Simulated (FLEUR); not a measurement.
# BaF2 (Frankdicksonite) (Fm-3m) in FLEUR: further runs

Runs on BaF2 (Frankdicksonite). Level: PBE. Tasks: single point.

All numbers are computed with FLEUR MaX-R8.1 (later development tree); they aren't measurements. Logs are shortened: lines on timing, memory, paths and dates and some standing lists are left out, and cuts for length are marked.

### 1 The crystal as given

Symmetry: Fm-3m, No. 225, cubic system. The conventional cell has a = 6.200 Å, b = 6.200 Å, c = 6.200 Å, α = 90.00°, β = 90.00°, γ = 90.00°. Around Ba (site symmetry m-3m) lie 8 F at 2.68 Å. Around F (site symmetry -43m) lie 4 Ba at 2.68 Å.

### 2 Single point, PBE

File inp.xml:

```xml
<?xml version="1.0" encoding="UTF-8" standalone="no"?>
<fleurInput fleurInputVersion="0.39">
   <comment>
      BaF2                                                                                                
   </comment>
   <calculationSetup>
      <cutoffs Kmax="4.1" Gmax="12.7" GmaxXC="12.7" numbands="0"/>
      <scfLoop itmax="60" minDistance="0.00001" maxIterBroyd="15" imix="Anderson" alpha="0.05" precondParam="0.0" spinf="2.0" sdNocoIR="T"/>
      <coreElectrons ctail="T" frcor="F" kcrel="0" coretail_lmax="0"/>
      <xcFunctional name="pbe" relativisticCorrections="F"/>
      <magnetism jspins="1"/>
      <soc l_soc="F" theta="0.0" phi="0.0" spav="F"/>
      <expertModes spex="0" secvar="F"/>
      <geometryOptimization l_f="T" forcealpha="1.0" forcemix="BFGS" epsdisp="0.0005" epsforce="0.0002"/>
      <ldaU l_linMix="F" mixParam="0.05" spinf="1.0"/>
   </calculationSetup>
   <cell>
      <bzIntegration valenceElectrons="34.0" mode="hist" fermiSmearingEnergy="0.00183747">
         <kPointListSelection listName="default-1"/>
         <!-- k-points included here -->
         <xi:include xmlns:xi="http://www.w3.org/2001/XInclude" href="kpts.xml"> </xi:include>
      </bzIntegration>
      <!-- symmetry operations included here -->
      <xi:include xmlns:xi="http://www.w3.org/2001/XInclude" href="sym.xml"> </xi:include>
      <bulkLattice scale="1.0">
         <bravaisMatrix>
            <row-1>    0.0000000000000000     5.8582454725662299     5.8582454725662299</row-1>
            <row-2>    5.8582454725662299     0.0000000000000000     5.8582454725662299</row-2>
            <row-3>    5.8582454725662299     5.8582454725662299     0.0000000000000000</row-3>
         </bravaisMatrix>
      </bulkLattice>
   </cell>
   <atomSpecies>
      <species name="Barium (Ba)" element="Ba" atomicNumber="56">
         <mtSphere radius="2.51" gridPoints="857" logIncrement="0.015"/>
         <atomicCutoffs lmax="10" lnonsphr="8"/>
         <electronConfig flipSpins="F">
            <coreConfig>(1s1/2) (2s1/2) (2p1/2) (2p3/2) (3s1/2) (3p1/2) (3p3/2) (4s1/2) (3d3/2) (3d5/2) (4p1/2) (4p3/2)</coreConfig>
            <valenceConfig>(5s1/2) (4d3/2) (4d5/2) (5p1/2) (5p3/2) (6s1/2)</valenceConfig>
         </electronConfig>
         <energyParameters s="6" p="5" d="4" f="4"/>
         <lo type="SCLO" l="0" n="5" eDeriv="0"/>
         <lo type="HELO" l="1" n="6" eDeriv="0"/>
         <lo type="HELO" l="1" n="6" eDeriv="1"/>
         <lo type="HELO" l="2" n="5" eDeriv="0"/>
         <lo type="HELO" l="2" n="5" eDeriv="1"/>
         <lo type="SCLO" l="3" n="4" eDeriv="2"/>
      </species>
      <species name="Fluorine (F)" element="F" atomicNumber="9">
         <mtSphere radius="2.04" gridPoints="697" logIncrement="0.016"/>
         <atomicCutoffs lmax="8" lnonsphr="6"/>
         <electronConfig flipSpins="F">
            <coreConfig>(1s1/2)</coreConfig>
            <valenceConfig>(2s1/2) (2p1/2) (2p3/2)</valenceConfig>
            <stateOccupation state="(2p1/2)" spinUp="0.833333" spinDown="0.833333"/>
            <stateOccupation state="(2p3/2)" spinUp="1.666667" spinDown="1.666667"/>
         </electronConfig>
         <energyParameters s="2" p="2" d="3" f="4"/>
         <lo type="SCLO" l="0" n="2" eDeriv="2"/>
         <lo type="SCLO" l="1" n="2" eDeriv="2"/>
         <lo type="SCLO" l="2" n="3" eDeriv="2"/>
      </species>
   </atomSpecies>
   <atomGroups>
      <atomGroup species="Barium (Ba)">
         <relPos label="                   1">.0000000000 .0000000000 .0000000000</relPos>
         <force calculate="T" relaxXYZ="TTT"/>
      </atomGroup>
      <atomGroup species="Fluorine (F)">
         <relPos label="                   2">-1.000/4.000 -1.000/4.000 -1.000/4.000</relPos>
         <relPos label="                   3">1.000/4.000 1.000/4.000 1.000/4.000</relPos>
         <force calculate="T" relaxXYZ="TTT"/>
      </atomGroup>
   </atomGroups>
   <output dos="F" band="F" slice="F">
      <checks vchk="F" cdinf="F"/>
      <bandDOS minEnergy="-.5*Htr" maxEnergy="0.5*Htr" sigma="0.015" storeEVData="T"/>
      <vacuumDOS vacdos="F" integ="F" star="F" nstars="0" locx1="0.0" locy1="0.0" locx2="0.0" locy2="0.0" nstm="0" tworkf="0.0"/>
      <unfoldingBand unfoldBand="F" supercellX="1" supercellY="1" supercellZ="1"/>
      <plotting iplot="0" polar="F">
         <plot TwoD="T" vec1="  1.0  0.0  0.0" vec2="  0.0  1.0  0.0" vec3="  0.0  0.0  1.0" zero="  0.0  0.0  0.0" file="plot"/>
      </plotting>
      <chargeDensitySlicing numkpt="0" minEigenval="0.0" maxEigenval="0.0" nnne="0" pallst="F"/>
      <specialOutput eonly="F"/>
      <moessbauerParams electricFieldGradient="T" isomerShift="T" coreHyperfine="T" valenceHyperfine="T"/>
      <magneticCircularDichroism mcd="F" energyLo="-10.0" energyUp="0.0"/>
   </output>
  <!-- We include the file relax.xml here to enable relaxations (see documentation) -->
  <xi:include xmlns:xi="http://www.w3.org/2001/XInclude" href="relax.xml"> <xi:fallback/> </xi:include>
</fleurInput>
```

File crystal.txt:

```
BaF2
&input cartesian=F /
0.0000000000  3.1000500000  3.1000500000
3.1000500000  0.0000000000  3.1000500000
3.1000500000  3.1000500000  0.0000000000
1.8897261246
1.0 1.0 1.0

3
56 0.0000000000  0.0000000000  0.0000000000
9 0.7500000000  0.7500000000  0.7500000000
9 0.2500000000  0.2500000000  0.2500000000

&kpt div1=8 div2=8 div3=8 gamma=T /
```

Potentials or basis: all-electron, FLAPW.

Run with:

```sh
$ inpgen -f crystal.txt -profile fastHighL
$ # inp.xml edited to the form shown
$ fleur_MPI
```

The log of the run:

```text
Welcome to FLEUR        (www.flapw.de)
      MaX-Release 8.1          (www.max-centre.eu)

 ========== k-point set info ==========
 Selected k-point list: default-1
 k-point list type: mesh
 8 x 8 x 8
 Number of k points: 29

 ------------Calculation Setup---------------------------
 Number of MPI-tasks      :            1
 Number of PE/node        :            1
 Number of OMP-threads    :            1
 Most efficient MPI parallelization for:
           1          29
 Additional eigenvalue parallelization possible
 Number of basis functions:          615
 Approximate size of matrices (H+S) per k-point:         0.006 GB
 --------------------------------------------------------
 Iteration:     1   Distance:      15.06863579 me/bohr^3
 Iteration:     2   Distance:      12.76853012 me/bohr^3
 Iteration:     3   Distance:       4.26179870 me/bohr^3
 Iteration:     4   Distance:       5.99960340 me/bohr^3
 Iteration:     5   Distance:       0.88555894 me/bohr^3
 Iteration:     6   Distance:       1.03913683 me/bohr^3
 Iteration:     7   Distance:       0.13744604 me/bohr^3
 Iteration:     8   Distance:       0.02151922 me/bohr^3
 Iteration:     9   Distance:       0.05766981 me/bohr^3
 Iteration:    10   Distance:       0.00785237 me/bohr^3
 Iteration:    11   Distance:       0.00573073 me/bohr^3
 Iteration:    12   Distance:       0.00017161 me/bohr^3
 Iteration:    13   Distance:       0.00010105 me/bohr^3
 Iteration:    14   Distance:       0.00009205 me/bohr^3
 Iteration:    15   Distance:       0.00000218 me/bohr^3

 ********************************************************************
 Run finished successfully
 Stop message:
   Structural relaxation: Done
 ********************************************************************
```

out.xml (last iteration):

```text
<iteration numberForCurrentRun="   16" overallNumber="   16">
         <energyParameters units="Htr">
            <atomicEP atomType="1" spin="1" branch="6s" branchLowest="-0.50" branchHighest="3.75" value="0.1161321997"/>
            <atomicEP atomType="1" spin="1" branch="5p" branchLowest="-6.17" branchHighest="0.25" value="-0.2381435866"/>
            <atomicEP atomType="1" spin="1" branch="4d" branchLowest="-27.60" branchHighest="-2.81" value="-2.7781458056"/>
            <atomicEP atomType="1" spin="1" branch="4f" branchLowest="-9.99" branchHighest="0.69" value="0.3826075915"/>
            <loAtomicEP atomType="1" spin="1" branch="5s" branchLowest="-8.48" branchHighest="-0.50" value="-0.7765447466"/>
            <heloAtomicEP atomType="1" spin="1" branch="6p" branchLowest="2.97" branchHighest="2.97" value="2.9745888025"/>
            <heloAtomicEP atomType="1" spin="1" branch="6p" branchLowest="2.97" branchHighest="2.97" value="2.9745888025"/>
            <heloAtomicEP atomType="1" spin="1" branch="5d" branchLowest="1.03" branchHighest="1.03" value="1.0330302631"/>
            <heloAtomicEP atomType="1" spin="1" branch="5d" branchLowest="1.03" branchHighest="1.03" value="1.0330302631"/>
            <loAtomicEP atomType="1" spin="1" branch="4f" branchLowest="-9.99" branchHighest="0.69" value="0.3824564374"/>
            <atomicEP atomType="2" spin="1" branch="2s" branchLowest="-23.85" branchHighest="-0.48" value="-0.6336679402"/>
            <atomicEP atomType="2" spin="1" branch="2p" branchLowest="-9.99" branchHighest="0.26" value="0.0387214014"/>
            <atomicEP atomType="2" spin="1" branch="3d" branchLowest="-9.99" branchHighest="3.11" value="0.5703517923"/>
            <atomicEP atomType="2" spin="1" branch="4f" branchLowest="-9.99" branchHighest="5.28" value="0.7321637481"/>
            <loAtomicEP atomType="2" spin="1" branch="2s" branchLowest="-23.85" branchHighest="-0.48" value="-0.6336679402"/>
            <loAtomicEP atomType="2" spin="1" branch="2p" branchLowest="-9.99" branchHighest="0.26" value="0.0380599219"/>
            <loAtomicEP atomType="2" spin="1" branch="3d" branchLowest="-9.99" branchHighest="3.11" value="0.5703521040"/>
         </energyParameters>
         <eigenvalues>
            <eigenvaluesAt spin="1" ikpt="1" k_x="0.00000000" k_y="0.00000000" k_z="0.00000000">
                      -2.8159107027       -2.8159107027       -2.8157289790       -2.8157289790       -2.8157289790
                      -0.7773341072       -0.6284620108       -0.6260241776       -0.2198945876       -0.2198945876
                      -0.2198945876        0.0130284221        0.0130284221        0.0130284221        0.0637093812
                       0.0637093812        0.0637093812        0.3180358585        0.4078374788        0.4078374788
                       0.4882814856        0.4882814856        0.4882814856        0.5285128752        0.5285128752
                       0.5285128752        0.5528497439
            </eigenvaluesAt>
            <eigenvaluesAt spin="1" ikpt="2" k_x="0.00000000" k_y="0.00000000" k_z="0.12500000">
                      -2.8159134498       -2.8159134498       -2.8157317072       -2.8157315619       -2.8157315619
                      -0.7762310275       -0.6290018849       -0.6274093639       -0.2209691503       -0.2208014477
                      -0.2208014477        0.0154060591        0.0154060591        0.0189060155        0.0598734341
                       0.0630008037        0.0630008037        0.3309534578        0.4071789536        0.4071789536
                       0.4806780532        0.4886204935        0.4886204935        0.5223124912        0.5326783046
                       0.5326783046        0.5520287589
            </eigenvaluesAt>
[... 31 lines left out ...]
            <state n="2" l="1" j="0.5" energy="-203.1500106404" weight="1.0000000000"/>
            <state n="2" l="1" j="1.5" energy="-189.1208144298" weight="2.0000000000"/>
            <state n="3" l="0" j="0.5" energy="-45.1592959007" weight="1.0000000000"/>
            <state n="3" l="1" j="0.5" energy="-39.8931156100" weight="1.0000000000"/>
            <state n="3" l="1" j="1.5" energy="-37.1811740501" weight="2.0000000000"/>
            <state n="4" l="0" j="0.5" energy="-8.4783951560" weight="1.0000000000"/>
            <state n="3" l="2" j="1.5" energy="-27.9471344142" weight="2.0000000000"/>
            <state n="3" l="2" j="2.5" energy="-27.3690415222" weight="3.0000000000"/>
            <state n="4" l="1" j="0.5" energy="-6.5643063519" weight="1.0000000000"/>
            <state n="4" l="1" j="1.5" energy="-5.9991283974" weight="2.0000000000"/>
         </coreStates>
         <coreStates atomType="     2" atomicNumber="  9" spin="1" kinEnergy="     74.4690186878" eigValSum="    -47.6918191354" lostElectrons=" 0.000000">
            <state n="1" l="0" j="0.5" energy="-23.8459095677" weight="1.0000000000"/>
         </coreStates>
         <allElectronCharges>
            <spinDependentCharge spin="1" total="74.0000000" interstitial="2.7632027" mtSpheres="71.2367973"/>
            <totalCharge value="73.9999999984"/>
         </allElectronCharges>
         <moessbauerParams unitsHFF="kG" unitsIS="e/bohr^3" unitsEFG="Htr/bohr^2">
            <coreIsomerShift atomType="1" isTotal="330033.04852">
               <shell n="1" l="0" isomerShift="284890.48629"/>
               <shell n="2" l="0" isomerShift="35006.28803"/>
               <shell n="2" l="1" isomerShift="1094.19713"/>
               <shell n="3" l="0" isomerShift="7136.90743"/>
               <shell n="3" l="1" isomerShift="243.70384"/>
               <shell n="4" l="0" isomerShift="1609.07739"/>
               <shell n="3" l="2" isomerShift="0.00006"/>
               <shell n="4" l="1" isomerShift="52.38834"/>
            </coreIsomerShift>
            <coreIsomerShift atomType="2" isTotal="441.14522">
               <shell n="1" l="0" isomerShift="441.14522"/>
            </coreIsomerShift>
            <isomerShift atomType="1" nucleusRadius="0.0001219" averageDensity="330304.62932"/>
            <isomerShift atomType="2" nucleusRadius="0.0000630" averageDensity="464.63185"/>
            <electricFieldGradient atomType="1" VXX="0.00000" VYY="0.00000" VZZ="0.00000" asymParam="0.00000">
            </electricFieldGradient>
            <electricFieldGradient atomType="2" VXX="0.00000" VYY="0.00000" VZZ="0.00000" asymParam="0.00000">
            </electricFieldGradient>
         </moessbauerParams>
         <totalEnergy                                    value="    -8339.4229117089" units="Htr">
            <sumOfEigenvalues                            value="    -5106.9527589582">
               <coreElectrons value="-5073.9146422701"/>
               <valenceElectrons value="-33.0381166881"/>
            </sumOfEigenvalues>
            <densityCoulombPotentialIntegral value="-13709.4809332674"/>
            <densityEffectivePotentialIntegral value="-13995.4483741793"/>
            <chargeDenXCDenIntegral value="-219.2912496451"/>
            <FockExchangeEnergyValence value="0.0000000000"/>
            <FockExchangeEnergyCore value="0.0000000000"/>
            <atomTypeDependentContributions atomType="1">
               <electronNucleiInteractionDifferentMTs value="9876.1629964034"/>
               <MadelungTerm value="-34.1747956522"/>
            </atomTypeDependentContributions>
            <atomTypeDependentContributions atomType="2">
               <electronNucleiInteractionDifferentMTs value="241.1247340740"/>
               <MadelungTerm value="-2.4242845216"/>
            </atomTypeDependentContributions>
            <tkbTimesEntropy value="0.0000000000"/>
            <freeEnergy value="-8339.4229117089"/>
            <extrapolationTo0K value="-8339.4229117089"/>
         </totalEnergy>
         <totalForcesOnRepresentativeAtoms units="Htr/bohr">
            <forceTotal atomType="1" x="0.000000" y="0.000000" z="0.000000" F_x="0.00000000" F_y="0.00000000" F_z="0.00000000"/>
            <forceTotal atomType="2" x="-2.929123" y="-2.929123" z="-2.929123" F_x="0.00000000" F_y="0.00000000" F_z="0.00000000"/>
         </totalForcesOnRepresentativeAtoms>
      </iteration>
```

Run time: 63 s. Hardware: 1 thread of AMD EPYC 7R43 (Zen 3), shared host; peak memory 0.07 GiB.

Results:

| Property | Result |
| --- | --- |
| Free energy | -226927.2579 eV |
| Band gap on the k mesh | 6.82 eV, indirect (least direct gap 6.92 eV) |
| Valence electrons inside the program's atomic spheres | Ba 17.07; F 7.08 (radii Ba 2.51, F 2.04 bohr) |

Levels at points of the mesh, in eV from the valence-band top:
```tsv
k point	band 14	band 15	band 16	band 17	band 18	band 19	band 20	band 21
(0.00, 0.00, 0.00)	-1.48	-0.10	-0.10	-0.10	6.82	9.27	9.27	11.46
(0.00, 0.00, 0.50)	-0.65	-0.36	-0.18	-0.18	9.17	9.25	9.25	9.54
(0.00, 0.50, 0.50)	-0.35	-0.33	-0.33	-0.16	7.31	9.08	10.76	12.03
```

Core levels (eV from the Fermi level):
```csv
atom,levels
1 Ba,"1s1/2 -37219.2, 2s1/2 -5871.4, 2p1/2 -5529.8, 2p3/2 -5148.1, 3s1/2 -1230.7, 3p1/2 -1087.4, 3p3/2 -1013.6, 4s1/2 -232.5, 3d3/2 -762.3, 3d5/2 -746.6, 4p1/2 -180.5, 4p3/2 -165.1"
2 F,1s1/2 -650.7
3 F,1s1/2 -650.7
```

Caveat: spin-orbit coupling is left out, which moves the levels of the heavy elements. PBE gaps usually lie below the measured ones, often by a third to a half.

### 3 Single point, PBE (atoms moved at random, drawn with an rms of 0.05 Å)

inp.xml, as its differences from that of step 2:

```diff
@@ -34,3 +34,3 @@
       <species name="Barium (Ba)" element="Ba" atomicNumber="56">
-         <mtSphere radius="2.51" gridPoints="857" logIncrement="0.015"/>
+         <mtSphere radius="2.51" gridPoints="827" logIncrement="0.016"/>
          <atomicCutoffs lmax="10" lnonsphr="8"/>
@@ -49,3 +49,3 @@
       <species name="Fluorine (F)" element="F" atomicNumber="9">
-         <mtSphere radius="2.04" gridPoints="697" logIncrement="0.016"/>
+         <mtSphere radius="2.04" gridPoints="671" logIncrement="0.016"/>
          <atomicCutoffs lmax="8" lnonsphr="6"/>
@@ -65,3 +65,3 @@
       <atomGroup species="Barium (Ba)">
-         <relPos label="                   1">.0000000000 .0000000000 .0000000000</relPos>
+         <relPos label="                   1">.0120880000 .0110820000 -.0169130000</relPos>
          <force calculate="T" relaxXYZ="TTT"/>
@@ -69,4 +69,7 @@
       <atomGroup species="Fluorine (F)">
-         <relPos label="                   2">-1.000/4.000 -1.000/4.000 -1.000/4.000</relPos>
-         <relPos label="                   3">1.000/4.000 1.000/4.000 1.000/4.000</relPos>
+         <relPos label="                   2">-.2472590000 -.2424630000 -.2576610000</relPos>
+         <force calculate="T" relaxXYZ="TTT"/>
+      </atomGroup>
+      <atomGroup species="Fluorine (F)">
+         <relPos label="                   3">.2394320000 .2530620000 .2590940000</relPos>
          <force calculate="T" relaxXYZ="TTT"/>
```

File crystal.txt:

```
BaF2
&input cartesian=F /
0.0000000000  3.1000500000  3.1000500000
3.1000500000  0.0000000000  3.1000500000
3.1000500000  3.1000500000  0.0000000000
1.8897261246
1.0 1.0 1.0

3
56 0.0120880000  0.0110820000  -0.0169130000
9 0.7527410000  0.7575370000  0.7423390000
9 0.2394320000  0.2530620000  0.2590940000

&kpt div1=8 div2=8 div3=8 gamma=T /
```

Potentials or basis: all-electron, FLAPW.

Run with:

```sh
$ inpgen -f crystal.txt -profile fastHighL
$ # inp.xml edited to the form shown
$ fleur_MPI
```

Wall time 28 min (1 thread of AMD EPYC 7R43 (Zen 3), shared host); peak memory 0.28 GiB.

Results (log left out):

- Free energy: -226927.2427 eV
- Largest force: 0.277 eV/Å
- Band gap on the k mesh: 6.82 eV, indirect (least direct gap 6.88 eV)
- Valence electrons inside the program's atomic spheres: Ba 17.07; F 7.08 (radii Ba 2.51, F 2.04 bohr)

Forces on the atoms (eV/Å):
```
Ba   0.132  0.048 -0.233
F    0.013  0.017  0.000
F   -0.147 -0.065  0.226
```

Levels at points of the mesh, in eV from the valence-band top:
```tsv
k point	band 14	band 15	band 16	band 17	band 18	band 19	band 20	band 21
(0.00, 0.00, 0.00)	-1.44	-0.14	-0.11	-0.06	6.82	9.27	9.29	11.36
(0.00, 0.00, 0.50)	-0.67	-0.35	-0.22	-0.22	9.01	9.20	9.28	9.57
(0.00, 0.50, 0.00)	-0.65	-0.37	-0.17	-0.16	9.13	9.22	9.35	9.59
(0.00, 0.50, 0.50)	-0.35	-0.33	-0.30	-0.15	7.31	9.08	10.75	11.92
(0.50, 0.00, 0.00)	-0.65	-0.37	-0.15	-0.14	9.14	9.25	9.34	9.65
(0.50, 0.00, 0.50)	-0.34	-0.34	-0.32	-0.15	7.31	9.07	10.75	11.93
(0.50, 0.50, 0.00)	-0.36	-0.33	-0.29	-0.16	7.31	9.10	10.76	11.93
(0.50, 0.50, 0.50)	-0.65	-0.37	-0.19	-0.17	9.12	9.20	9.34	9.57
```

Core levels (eV from the Fermi level):
| atom | levels |
| --- | --- |
| 1 Ba | 1s1/2 -37219.2, 2s1/2 -5871.4, 2p1/2 -5529.8, 2p3/2 -5148.1, 3s1/2 -1230.7, 3p1/2 -1087.4, 3p3/2 -1013.6, 4s1/2 -232.5, 3d3/2 -762.3, 3d5/2 -746.6, 4p1/2 -180.4, 4p3/2 -165.1 |
| 2 F | 1s1/2 -650.7 |
| 3 F | 1s1/2 -650.7 |

Caveat: spin-orbit coupling is left out, which moves the levels of the heavy elements.
